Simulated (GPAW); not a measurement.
Input of a GPAW 26.7.0 run:

Contents of run.py:

```python
from ase.io import read
from gpaw.dft import DFT

atoms = read('POSCAR')

dft = DFT(atoms,
          mode='fd',
          h=0.16,
          xc='mBEEF',
          kpts={'size': (5, 5, 5), 'gamma': True},
          occupations={'name': 'fermi-dirac', 'width': 0.05},
          setups={'Nb': ':d,3.5,0'},
          nbands=36,
          convergence={'density': 1e-05, 'energy': 1e-05},
          maxiter=150,
          txt='gpaw.txt')
print(f'Energy: {dft.calculate_energy():.6f} eV')
print('Forces (eV/A):')
print(dft.calculate_forces().round(4))
dft.write_gpw_file('gs.gpw')
```

POSCAR

```
KNbO3
1.0
    4.0291827800      0.0000000000      0.0000000000
    0.0000000000      4.0291827800      0.0000000000
    0.0000000000      0.0000000000      4.0291827800
Nb K O
1 1 3
Direct
    0.5000000000      0.5000000000      0.5000000000
    0.0000000000      0.0000000000      0.0000000000
    0.5000000000      0.5000000000      0.0000000000
    0.5000000000      0.0000000000      0.5000000000
    0.0000000000      0.5000000000      0.5000000000
```

Potentials or basis: GPAW PAW data sets (gpaw-data 1.2.1), fd.

The run is started by

```bash
$ OMP_NUM_THREADS=1 python run.py
```

Estimate the band gap on the k mesh.

2.51 eV, indirect (least direct gap 3.12 eV).

Caveat: the real-space grid adds noise to forces; the PAW data sets were made with another functional, which shifts forces and pressure a little; an odd mesh through Γ misses points on the zone boundary, where band edges often lie.

The mBEEF+U single point behind this (5 atoms in its input) took 80 s (wall time) on one thread of Arm Neoverse V1. The host was shared, so the time is rough.
